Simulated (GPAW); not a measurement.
# Ta (Im-3m) in GPAW: notebook

Aim: see how the results for Ta move with the level of theory and the settings. Levels: PBE+U, WC, SOGGA, r2SCAN+U, PBEsol+D4. Tasks: equation of state.

Program: GPAW 26.7.0. These are calculated values, not measurements. Logs are shortened: lines on timing, memory, paths and dates and some standing lists are left out, and cuts for length are marked. The log counts tension as positive stress, the text compression.

**Experimental background.**

“Refinement of the equation of state of tantalum”, 2004, arxiv:cond-mat/0403080 quotes, for a bulk crystal of Ta: bulk modulus 194 GPa.

The results are compared with them further down.

## 1. The crystal as given

Symmetry: Im-3m, No. 229, cubic system. The conventional cell has a = 3.303 Å, b = 3.303 Å, c = 3.303 Å, α = 90.00°, β = 90.00°, γ = 90.00°. Ta (site symmetry m-3m) has 8 Ta at 2.86 Å as nearest neighbours.

## 2. Equation of state, PBE+U

run.py reads:

```python
from ase import Atoms
from ase.eos import EquationOfState
from ase.io import Trajectory
from ase.units import GPa
from gpaw import GPAW, PW

atoms = Atoms(['Ta'],
              cell=[[-1.65128, 1.65128, 1.65128],
                    [1.65128, -1.65128, 1.65128],
                    [1.65128, 1.65128, -1.65128]],
              scaled_positions=[[0.0, 0.0, 0.0]],
              pbc=True)

traj = Trajectory('eos.traj', 'w')
volumes, energies = [], []
for x in [0.94, 0.96, 0.98, 1.0, 1.02, 1.04, 1.06]:
    a = atoms.copy()
    a.set_cell(atoms.cell * x**(1 / 3), scale_atoms=True)
    calc = GPAW(mode=PW(600),
                xc='PBE',
                kpts={'size': (11, 11, 11), 'gamma': True},
                occupations={'name': 'fermi-dirac', 'width': 0.05},
                setups={'Ta': ':d,4.5'},
                nbands=15,
                convergence={'density': 1e-05, 'energy': 1e-05},
                maxiter=150,
                txt=f'eos-{x:.2f}.txt')
    a.calc = calc
    energies.append(a.get_potential_energy(force_consistent=True))
    volumes.append(a.get_volume())
    p = -a.get_stress()[:3].mean() / GPa
    calc.write(f'eos-{x:.2f}.gpw')
    traj.write(a)
    print(f'{x:.2f} {volumes[-1]:10.4f} A^3 {energies[-1]:14.6f} eV {p:9.3f} GPa', flush=True)

v0, e0, B = EquationOfState(volumes, energies, eos='birchmurnaghan').fit()
print(f'V0 = {v0:.4f} A^3, E0 = {e0:.6f} eV, B0 = {B / GPa:.2f} GPa')
```

Potentials or basis: GPAW PAW data sets (gpaw-data 1.2.1), pw.

The run is started by

```bash
$ OMP_NUM_THREADS=1 python run.py
```

Log:

```text
__  _  _
 | _ |_)|_||  |
 |__||  | ||/\| - 26.7.0

Input parameters:
  mode=PW(ecut=600.0),
  convergence={'density': 1e-05, 'energy': 1e-05},
  kpts=MonkhorstPack(size=(11, 11, 11), gamma=True),
  maxiter=150,
  nbands=15,
  occupations=Occupations(name='fermi-dirac', width=0.05),
  setups={'Ta': ':d,4.5'},
  xc=XC(name='PBE')

Diagonalizing LCAO Hamiltonian
Converting LCAO to pw mode

       Ta

Atoms  # Å, Bohr magnetons
|   | symbol |        x |        y |        z |    initial magnetic moments |
|---|--------|----------|----------|----------|-----------------------------|
| 0 |     Ta | 0.000000 | 0.000000 | 0.000000 | ( 0.0000,  0.0000,  0.0000) |

Unit cell  # Å
| periodic |         x |         y |         z |  lengths |     angles |
|----------|-----------|-----------|-----------|----------|------------|
|      yes | -1.617571 |  1.617571 |  1.617571 | 2.801715 | 109.471221 |
|      yes |  1.617571 | -1.617571 |  1.617571 | 2.801715 | 109.471221 |
|      yes |  1.617571 |  1.617571 | -1.617571 | 2.801715 | 109.471221 |

Number of symmetries: 48
Symmetry operations  # r_c * U_cc + t_c -> r_c
|    | kind |            matrix            |
|----|------|------------------------------|
|  0 |  σ   |  1, 1, 1,  0, 0,-1,  0,-1, 0 |
|  1 |  C4  |  1, 1, 1,  0, 0,-1, -1, 0, 0 |
|  2 |  C2  |  1, 1, 1,  0,-1, 0,  0, 0,-1 |
|  3 |  S6  |  1, 1, 1,  0,-1, 0, -1, 0, 0 |
|  4 |  S6  |  1, 1, 1, -1, 0, 0,  0, 0,-1 |
|  5 |  C4  |  1, 1, 1, -1, 0, 0,  0,-1, 0 |
|  6 |  E   |  1, 0, 0,  0, 1, 0,  0, 0, 1 |
|  7 |  σ   |  1, 0, 0,  0, 1, 0, -1,-1,-1 |
|  8 |  σ   |  1, 0, 0,  0, 0, 1,  0, 1, 0 |
|  9 |  C3  |  1, 0, 0,  0, 0, 1, -1,-1,-1 |
| 10 |  C3  |  1, 0, 0, -1,-1,-1,  0, 1, 0 |
| 11 |  σ   |  1, 0, 0, -1,-1,-1,  0, 0, 1 |
| 12 |  σ   |  0, 1, 0,  1, 0, 0,  0, 0, 1 |
| 13 |  C2  |  0, 1, 0,  1, 0, 0, -1,-1,-1 |
| 14 |  C3  |  0, 1, 0,  0, 0, 1,  1, 0, 0 |
| 15 |  S4  |  0, 1, 0,  0, 0, 1, -1,-1,-1 |
| 16 |  S4  |  0, 1, 0, -1,-1,-1,  1, 0, 0 |
| 17 |  C3  |  0, 1, 0, -1,-1,-1,  0, 0, 1 |
| 18 |  C3  |  0, 0, 1,  1, 0, 0,  0, 1, 0 |
| 19 |  S4  |  0, 0, 1,  1, 0, 0, -1,-1,-1 |
| 20 |  σ   |  0, 0, 1,  0, 1, 0,  1, 0, 0 |
| 21 |  C3  |  0, 0, 1,  0, 1, 0, -1,-1,-1 |
| 22 |  C2  |  0, 0, 1, -1,-1,-1,  1, 0, 0 |
| 23 |  S4  |  0, 0, 1, -1,-1,-1,  0, 1, 0 |
| 24 |  C4  |  0, 0,-1,  1, 1, 1,  0,-1, 0 |
| 25 |  σ   |  0, 0,-1,  1, 1, 1, -1, 0, 0 |
| 26 |  S6  |  0, 0,-1,  0,-1, 0,  1, 1, 1 |
| 27 |  C2  |  0, 0,-1,  0,-1, 0, -1, 0, 0 |
| 28 |  C4  |  0, 0,-1, -1, 0, 0,  1, 1, 1 |
| 29 |  S6  |  0, 0,-1, -1, 0, 0,  0,-1, 0 |
| 30 |  S6  |  0,-1, 0,  1, 1, 1,  0, 0,-1 |
| 31 |  C4  |  0,-1, 0,  1, 1, 1, -1, 0, 0 |
| 32 |  C4  |  0,-1, 0,  0, 0,-1,  1, 1, 1 |
| 33 |  S6  |  0,-1, 0,  0, 0,-1, -1, 0, 0 |
| 34 |  σ   |  0,-1, 0, -1, 0, 0,  1, 1, 1 |
| 35 |  C2  |  0,-1, 0, -1, 0, 0,  0, 0,-1 |
| 36 |  C2  | -1, 0, 0,  1, 1, 1,  0, 0,-1 |
| 37 |  S6  | -1, 0, 0,  1, 1, 1,  0,-1, 0 |
| 38 |  S6  | -1, 0, 0,  0, 0,-1,  1, 1, 1 |
| 39 |  C2  | -1, 0, 0,  0, 0,-1,  0,-1, 0 |
| 40 |  C2  | -1, 0, 0,  0,-1, 0,  1, 1, 1 |
| 41 |  i   | -1, 0, 0,  0,-1, 0,  0, 0,-1 |
| 42 |  S4  | -1,-1,-1,  1, 0, 0,  0, 1, 0 |
| 43 |  C3  | -1,-1,-1,  1, 0, 0,  0, 0, 1 |
| 44 |  C3  | -1,-1,-1,  0, 1, 0,  1, 0, 0 |
| 45 |  σ   | -1,-1,-1,  0, 1, 0,  0, 0, 1 |
| 46 |  S4  | -1,-1,-1,  0, 0, 1,  1, 0, 0 |
| 47 |  C2  | -1,-1,-1,  0, 0, 1,  0, 1, 0 |

BZ-sampling:
  Number of BZ points: 1331
  Number of IBZ points: 56

  Monkhorst-Pack size: [11, 11, 11]
  Monkhorst-Pack shift: [0, 0, 0]

K-points  # in reciprocal-cell coordinates
|     |                                coordinates |     weight |
|-----|--------------------------------------------|------------|
|   0 | (  0.00000000,   0.00000000,   0.00000000) | 0.00075131 |
|   1 | (  0.09090909,   0.00000000,   0.00000000) | 0.00901578 |
|   2 | (  0.09090909,   0.09090909,  -0.09090909) | 0.00450789 |
|   3 | (  0.18181818,   0.00000000,  -0.09090909) | 0.01803156 |
|   4 | (  0.18181818,   0.00000000,   0.00000000) | 0.00901578 |
|   5 | (  0.18181818,   0.09090909,  -0.09090909) | 0.01803156 |
|   6 | (  0.18181818,   0.18181818,  -0.18181818) | 0.00450789 |
|   7 | (  0.27272727,  -0.09090909,  -0.09090909) | 0.00601052 |
|   8 | (  0.27272727,   0.00000000,  -0.09090909) | 0.03606311 |
|   9 | (  0.27272727,   0.00000000,   0.00000000) | 0.00901578 |
| ... |                                            |            |
|  55 | (  0.45454545,   0.45454545,   0.45454545) | 0.00601052 |

Plane wave coefficients: 577
Cutoff: 600.0 eV

Spin-components: 1 (collinear spins)
Bands:           15
Projectors:      6
Spin-degeneracy: 2
Datatype:        complex128

Parallelization:
  kpt:    1
  domain: 1
  band:   1

Density:
  Valence electrons: 13.0
  Components: 1
  Grid points: [16 16 16]
  Charge: 0.0  # |e|

Potential:
  Grid points: [16 16 16]

species:
  Ta:
    name:    Tantalum
    Z:       73.0
    valence: 13
    core:    60
    charge:  0.0  # [|e|]
    Hubbard: {U: 4.5,  # eV
              l: 2,
              scale: True}
    compensation charges:
      type: gauss
      rc: 0.42  # [Å]
      lmax: 2
    cutoffs:
      filter: 2.36  # [Å]
      core: 3.45  # [Å]
    projectors
    | kind |    occ | energy [eV] | rcut [Å] |
    |------|--------|-------------|----------|
    |   5s |  2.000 |     -72.790 |    1.365 |
    |   6s |  2.000 |      -5.429 |    1.365 |
    |   5p |  6.000 |     -39.427 |    1.349 |
    |   6p |  0.000 |      -1.396 |    1.349 |
    |   5d |  3.000 |      -3.603 |    1.307 |
    |    d |        |      23.609 |    1.307 |

    Using partial waves for Ta as LCAO basis

Reference energy: -424172.441401  # eV

eigensolver:
  PPCG
  Converge bands: occupied
  niter=2

density mixing:
  MSR1-Mixer
  Pratt-step length: 0.05
  Maximum mixing coefficient: 0.75
  Old densities: 10
  SVD Regularization: 0.005
  Good broyden scale: 1.0
  Trust region scale: 1.0
  Backstep threshold: 4.0
  History deletion threshold: 6.0
  Fourier metric: weight=20.0, sigma=0.015

occupation numbers:
  Fermi-Dirac:
    width: 0.0500  # eV

poisson solver:
  ecut: 4800.0  # eV

xc functional:
  name: PBE with 2 nearest neighbor stencil

convergence criteria:
- Maximum integral of absolute [dens]ity change: 1e-05 electrons / valence electron
- Maximum [total energy] change in last 3 cyles: 1e-05 eV / valence electron
- Maximum integral of absolute [eigenst]ate change: 4e-08 eV^2 / valence electron
maximum number of iterations: 150

SCF iterations
|iter     | |      energy | eigst |  dens |
|---------|-|-------------|-------|-------|
|iter:   1| |   -4.953362 | -0.00 |       |
|iter:   2| |   -4.914658 | -3.11 | -1.18 |
|iter:   3| |   -4.742640 | -1.81 | -1.21 |
|iter:   4| |   -4.765365 | -3.42 | -1.90 |
|iter:   5| |   -4.778960 | -3.72 | -2.27 |
|iter:   6| |   -4.780997 | -4.89 | -2.71 |
|iter:   7| |   -4.781370 | -5.19 | -3.08 |
|iter:   8| |   -4.781370 | -7.82c| -4.14 |
|iter:   9| |   -4.781369c| -7.90c| -4.41 |
|iter:  10| |   -4.781369c| -8.60c| -5.50c|

Converged in 10 steps
Energy contributions relative to reference atoms: (reference = -424172.441401)

Energy contributions:
  Kinetic:          16.058121
  Coulomb:         -15.499270
  Zero:             -0.189240
  External:          0.000000
  Xc:               -5.146043
  Entropy:          -0.009875
  Spinorbit:         0.000000
  ----------------------------
  Free energy:      -4.786306
  Extrapolated:     -4.781369

dipole moment: (-5.820699, -5.820699, -5.820699)  # |e|*Ang

Fermi level: 13.135
Eigenvalues  # (at kpt = [0.000, 0.000, 0.000])
| band index |      eig [eV] | occ [0-2] |
|------------|---------------|-----------|
|          0 |       -54.301 |     2.000 |
|          1 |       -20.331 |     2.000 |
|          2 |       -20.331 |     2.000 |
|          3 |       -20.331 |     2.000 |
|          4 |         4.648 |     2.000 |
|          5 |        13.976 |     0.000 |
|          6 |        13.976 |     0.000 |
|          7 |        13.976 |     0.000 |
|          8 |        18.204 |     0.000 |
|          9 |        18.204 |     0.000 |
|         10 |        27.891 |     0.000 |
|         11 |        27.891 |     0.000 |
|         12 |        27.891 |     0.000 |
|        ... |               |           |
|         14 |        40.138 |     0.000 |

No gap
No difference between direct/indirect transitions

Stress tensor  # eV/Ang^3
|         x |         y |         z |
|-----------|-----------|-----------|
| -0.206390 | -0.000000 | -0.000000 |
| -0.000000 | -0.206390 |  0.000000 |
| -0.000000 |  0.000000 | -0.206390 |

# Writing to eos-0.94.gpw (mode='')
```

stdout:

```text
0.94    16.9297 A^3      -4.786306 eV    33.067 GPa
0.96    17.2899 A^3      -4.854402 eV    27.573 GPa
0.98    17.6501 A^3      -4.910794 eV    22.572 GPa
1.00    18.0104 A^3      -4.956277 eV    17.905 GPa
1.02    18.3706 A^3      -4.991554 eV    13.493 GPa
1.04    18.7308 A^3      -5.017248 eV     9.401 GPa
1.06    19.0910 A^3      -5.034195 eV     5.721 GPa
<dir> UserWarning: The minimum volume of your fit is not in your volumes.  You may not have a minimum in your dataset!
  warnings.warn(
V0 = 19.6748 A^3, E0 = -5.044248 eV, B0 = 179.21 GPa
```

eos-0.98.txt:

```text
SCF iterations
|iter     | |      energy | eigst |  dens |
|---------|-|-------------|-------|-------|
|iter:   1| |   -5.118409 | -0.02 |       |
|iter:   2| |   -5.073470 | -3.09 | -1.15 |
|iter:   3| |   -4.868572 | -1.79 | -1.18 |
|iter:   4| |   -4.890010 | -3.39 | -1.88 |
|iter:   5| |   -4.902926 | -3.75 | -2.24 |
[... 38 lines left out ...]
|         11 |        27.086 |     0.000 |
|         12 |        27.086 |     0.000 |
|        ... |               |           |
|         14 |        38.805 |     0.000 |

No gap
No difference between direct/indirect transitions

Stress tensor  # eV/Ang^3
|         x |         y |         z |
|-----------|-----------|-----------|
| -0.140886 | -0.000000 |  0.000000 |
| -0.000000 | -0.140886 | -0.000000 |
|  0.000000 | -0.000000 | -0.140886 |

# Writing to eos-0.98.gpw (mode='')
```

It took 93 s on 1 thread of Arm Neoverse V1, shared host; peak memory 0.19 GiB.

Results:

```
Equilibrium volume : 19.67 Å³/atom (rough: see the caveat)
Bulk modulus       : 179 GPa (rough)
```

Energy against volume, from the lowest point:
```csv
volume (Å³/atom),energy (meV/atom)
16.930,247.89
17.290,179.79
17.650,123.40
18.010,77.92
18.371,42.64
18.731,16.95
19.091,0.00
```

Caveat: the minimum lies near or beyond the end of the volumes run; the U is typed as a test and isn't derived for this compound. The run has no spin-orbit coupling, so splittings on Ta are missing.

## 3. Equation of state, WC

run.py: that of step 2 with these lines changed.

```diff
@@ -1,13 +1,15 @@
-from ase import Atoms
 from ase.eos import EquationOfState
 from ase.io import Trajectory
+from ase.spacegroup import crystal
 from ase.units import GPa
-from gpaw import GPAW, PW
+from gpaw import GPAW, PW, setup_paths
 
-atoms = Atoms(['Ta'],
-              cell=[[-1.65128, 1.65128, 1.65128],
-                    [1.65128, -1.65128, 1.65128],
-                    [1.65128, 1.65128, -1.65128]],
-              scaled_positions=[[0.0, 0.0, 0.0]],
-              pbc=True)
+setup_paths.insert(0, '.')
+
+# Ta 2a
+atoms = crystal(['Ta'],
+                basis=[[0.0, 0.0, 0.0]],
+                spacegroup=229, setting=1,  # Im-3m
+                cellpar=[3.30256, 3.30256, 3.30256, 90.0, 90.0, 90.0],
+                primitive_cell=True)
 
@@ -19,6 +21,5 @@
     calc = GPAW(mode=PW(600),
-                xc='PBE',
+                xc='WC',
                 kpts={'size': (11, 11, 11), 'gamma': True},
                 occupations={'name': 'fermi-dirac', 'width': 0.05},
-                setups={'Ta': ':d,4.5'},
                 nbands=15,
```

Potentials or basis: PAW data sets generated in the run's folder for this functional, pw.

The run is started by

```bash
$ gpaw-setup -f WC Ta
$ OMP_NUM_THREADS=1 python run.py
```

Log:

```text
__  _  _
 | _ |_)|_||  |
 |__||  | ||/\| - 26.7.0

Input parameters:
  mode=PW(ecut=600.0),
  convergence={'density': 1e-05, 'energy': 1e-05},
  kpts=MonkhorstPack(size=(11, 11, 11), gamma=True),
  maxiter=150,
  nbands=15,
  occupations=Occupations(name='fermi-dirac', width=0.05),
  xc=XC(name='WC')

Diagonalizing LCAO Hamiltonian
Converting LCAO to pw mode

       Ta

Atoms  # Å, Bohr magnetons
|   | symbol |        x |        y |        z |    initial magnetic moments |
|---|--------|----------|----------|----------|-----------------------------|
| 0 |     Ta | 0.000000 | 0.000000 | 0.000000 | ( 0.0000,  0.0000,  0.0000) |

Unit cell  # Å
| periodic |         x |         y |         z |  lengths |     angles |
|----------|-----------|-----------|-----------|----------|------------|
|      yes | -1.617571 |  1.617571 |  1.617571 | 2.801715 | 109.471221 |
|      yes |  1.617571 | -1.617571 |  1.617571 | 2.801715 | 109.471221 |
|      yes |  1.617571 |  1.617571 | -1.617571 | 2.801715 | 109.471221 |

Number of symmetries: 48
Symmetry operations  # r_c * U_cc + t_c -> r_c
|    | kind |            matrix            |
|----|------|------------------------------|
|  0 |  σ   |  1, 1, 1,  0, 0,-1,  0,-1, 0 |
|  1 |  C4  |  1, 1, 1,  0, 0,-1, -1, 0, 0 |
|  2 |  C2  |  1, 1, 1,  0,-1, 0,  0, 0,-1 |
|  3 |  S6  |  1, 1, 1,  0,-1, 0, -1, 0, 0 |
|  4 |  S6  |  1, 1, 1, -1, 0, 0,  0, 0,-1 |
|  5 |  C4  |  1, 1, 1, -1, 0, 0,  0,-1, 0 |
|  6 |  E   |  1, 0, 0,  0, 1, 0,  0, 0, 1 |
|  7 |  σ   |  1, 0, 0,  0, 1, 0, -1,-1,-1 |
|  8 |  σ   |  1, 0, 0,  0, 0, 1,  0, 1, 0 |
|  9 |  C3  |  1, 0, 0,  0, 0, 1, -1,-1,-1 |
| 10 |  C3  |  1, 0, 0, -1,-1,-1,  0, 1, 0 |
| 11 |  σ   |  1, 0, 0, -1,-1,-1,  0, 0, 1 |
| 12 |  σ   |  0, 1, 0,  1, 0, 0,  0, 0, 1 |
| 13 |  C2  |  0, 1, 0,  1, 0, 0, -1,-1,-1 |
| 14 |  C3  |  0, 1, 0,  0, 0, 1,  1, 0, 0 |
| 15 |  S4  |  0, 1, 0,  0, 0, 1, -1,-1,-1 |
| 16 |  S4  |  0, 1, 0, -1,-1,-1,  1, 0, 0 |
| 17 |  C3  |  0, 1, 0, -1,-1,-1,  0, 0, 1 |
| 18 |  C3  |  0, 0, 1,  1, 0, 0,  0, 1, 0 |
| 19 |  S4  |  0, 0, 1,  1, 0, 0, -1,-1,-1 |
| 20 |  σ   |  0, 0, 1,  0, 1, 0,  1, 0, 0 |
| 21 |  C3  |  0, 0, 1,  0, 1, 0, -1,-1,-1 |
| 22 |  C2  |  0, 0, 1, -1,-1,-1,  1, 0, 0 |
| 23 |  S4  |  0, 0, 1, -1,-1,-1,  0, 1, 0 |
| 24 |  C4  |  0, 0,-1,  1, 1, 1,  0,-1, 0 |
| 25 |  σ   |  0, 0,-1,  1, 1, 1, -1, 0, 0 |
| 26 |  S6  |  0, 0,-1,  0,-1, 0,  1, 1, 1 |
| 27 |  C2  |  0, 0,-1,  0,-1, 0, -1, 0, 0 |
| 28 |  C4  |  0, 0,-1, -1, 0, 0,  1, 1, 1 |
| 29 |  S6  |  0, 0,-1, -1, 0, 0,  0,-1, 0 |
| 30 |  S6  |  0,-1, 0,  1, 1, 1,  0, 0,-1 |
| 31 |  C4  |  0,-1, 0,  1, 1, 1, -1, 0, 0 |
| 32 |  C4  |  0,-1, 0,  0, 0,-1,  1, 1, 1 |
[... 76 lines left out ...]
    projectors
    | kind |    occ | energy [eV] | rcut [Å] |
    |------|--------|-------------|----------|
    |   5s |  2.000 |     -72.793 |    1.365 |
    |   6s |  2.000 |      -5.470 |    1.365 |
    |   5p |  6.000 |     -39.422 |    1.349 |
    |   6p |  0.000 |      -1.354 |    1.349 |
    |   5d |  3.000 |      -3.632 |    1.307 |
    |    d |        |      23.579 |    1.307 |

    Using partial waves for Ta as LCAO basis

Reference energy: -424141.957791  # eV

eigensolver:
  PPCG
  Converge bands: occupied
  niter=2

density mixing:
  MSR1-Mixer
  Pratt-step length: 0.05
  Maximum mixing coefficient: 0.75
  Old densities: 10
  SVD Regularization: 0.005
  Good broyden scale: 1.0
  Trust region scale: 1.0
  Backstep threshold: 4.0
  History deletion threshold: 6.0
  Fourier metric: weight=20.0, sigma=0.015

occupation numbers:
  Fermi-Dirac:
    width: 0.0500  # eV

poisson solver:
  ecut: 4800.0  # eV

xc functional:
  name: WC with 2 nearest neighbor stencil

convergence criteria:
- Maximum integral of absolute [dens]ity change: 1e-05 electrons / valence electron
- Maximum [total energy] change in last 3 cyles: 1e-05 eV / valence electron
- Maximum integral of absolute [eigenst]ate change: 4e-08 eV^2 / valence electron
maximum number of iterations: 150

SCF iterations
|iter     | |      energy | eigst |  dens |
|---------|-|-------------|-------|-------|
|iter:   1| |  -10.610023 | -0.09 |       |
|iter:   2| |  -10.589804 | -3.21 | -1.34 |
|iter:   3| |  -10.488363 | -2.15 | -1.38 |
|iter:   4| |  -10.492324 | -3.59 | -2.05 |
|iter:   5| |  -10.493732 | -4.64 | -2.42 |
|iter:   6| |  -10.493732 | -6.98 | -3.94 |
|iter:   7| |  -10.493733c| -8.03c| -4.28 |
|iter:   8| |  -10.493733c| -9.59c| -5.38c|

Converged in 8 steps
Energy contributions relative to reference atoms: (reference = -424141.957791)

Energy contributions:
  Kinetic:          13.269930
  Coulomb:         -12.602391
  Zero:             -0.272446
  External:          0.000000
  Xc:              -10.885699
  Entropy:          -0.006254
  Spinorbit:         0.000000
  ----------------------------
  Free energy:     -10.496860
  Extrapolated:    -10.493733

dipole moment: (-5.816886, -5.816886, -5.816886)  # |e|*Ang

Fermi level: 12.559
Eigenvalues  # (at kpt = [0.000, 0.000, 0.000])
| band index |      eig [eV] | occ [0-2] |
|------------|---------------|-----------|
|          0 |       -54.209 |     2.000 |
|          1 |       -20.266 |     2.000 |
|          2 |       -20.266 |     2.000 |
|          3 |       -20.266 |     2.000 |
|          4 |         4.480 |     2.000 |
|          5 |        13.275 |     0.000 |
|          6 |        13.275 |     0.000 |
|          7 |        13.275 |     0.000 |
|          8 |        16.737 |     0.000 |
|          9 |        16.737 |     0.000 |
|         10 |        27.739 |     0.000 |
|         11 |        27.739 |     0.000 |
|         12 |        27.739 |     0.000 |
|        ... |               |           |
|         14 |        39.656 |     0.000 |

No gap
No difference between direct/indirect transitions

Stress tensor  # eV/Ang^3
|         x |         y |         z |
|-----------|-----------|-----------|
| -0.067275 |  0.000000 | -0.000000 |
|  0.000000 | -0.067275 | -0.000000 |
| -0.000000 | -0.000000 | -0.067275 |

# Writing to eos-0.94.gpw (mode='')
```

stdout:

```text
0.94    16.9297 A^3     -10.496860 eV    10.779 GPa
0.96    17.2899 A^3     -10.515188 eV     5.582 GPa
0.98    17.6501 A^3     -10.522492 eV     0.929 GPa
1.00    18.0104 A^3     -10.519862 eV    -3.227 GPa
1.02    18.3706 A^3     -10.508389 eV    -6.948 GPa
1.04    18.7308 A^3     -10.488984 eV   -10.291 GPa
1.06    19.0910 A^3     -10.462435 eV   -13.310 GPa
V0 = 17.7297 A^3, E0 = -10.522716 eV, B0 = 211.22 GPa
```

It took 79 s on 1 thread of Arm Neoverse V1, shared host; peak memory 0.2 GiB.

Results:

```yaml
Equilibrium_volume: 17.73 Å³/atom
Bulk_modulus: 211 GPa
Pressure_derivative_of_the_bulk_modulus: 4.4
```

Energy against volume, from the lowest point:
```tsv
volume (Å³/atom)	energy (meV/atom)
16.930	25.63
17.290	7.30
17.650	0.00
18.010	2.63
18.371	14.10
18.731	33.51
19.091	60.06
```

Spin-orbit coupling is left out, which matters for the levels of Ta.

(Continued in part 2 of 2.)
